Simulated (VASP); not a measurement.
Wanted: the native input for a VASP 6.6.1 run.

| Quantity | Value |
| --- | --- |
| Task | single point |
| Functional | PBE |
| Potentials or basis | VASP PAW PBE potentials, release 64 (Si, Ge_d) |
| Cutoff | 520 eV |
| k mesh | 12 × 12 × 12 |
| Occupations | gaussian, width 0.05 eV |
| Spin | no spin polarisation |
| Dipole correction | no |
| Further INCAR settings | ALGO = Fast; EDIFF = 1e-06; NBANDS = 16 |

The structure of SiGe lies in POSCAR:

```
SiGe
1.0
    0.0554292432      2.6812787813      2.6812787813
    2.7367080245      0.0000000000      2.7367080245
    2.7367080245      2.7367080245      0.0000000000
Si Ge
1 1
Direct
   -0.0312479606      0.0104159869      0.0104159869
    0.7812479606      0.7395840131      0.7395840131
```

The cell comes from a database or a generator and needn't be the stable form of this composition.

The cell isn't the ideal one: strained and moved within a subgroup.

These files were run (other wordings do the same):

INCAR

```
  PREC = Accurate
  ENCUT = 520
  EDIFF = 1E-6
  ISMEAR = 0
  SIGMA = 0.05
  LREAL = F
  LASPH = T
  NELM = 100
  ALGO = Fast
  ISIF = 2
  LWAVE = F
  LCHARG = F
  GGA = PE
  NBANDS = 16
```

KPOINTS

```
regular mesh
0
Gamma
  12 12 12
```

Potentials or basis: VASP PAW PBE potentials, release 64 (Si, Ge_d).

The run is started by

```sh
$ cat potpaw_PBE.64/Si/POTCAR potpaw_PBE.64/Ge_d/POTCAR > POTCAR
$ mpirun -np 1 vasp_std > vasp.out
```

It gave:

The pressure is 9.0 GPa. The largest force is 1.633 eV/Å. The band gap on the k mesh is none (metal or under the smearing width).

Caveat: forces of over 1 eV/Å show positions far from the minimum, so gaps and moduli don't describe the material at rest.

Run time: 52 s on 1 thread of Intel(R) Xeon(R) 6975P-C (Granite Rapids), on a shared host, peak memory 0.24 GiB.
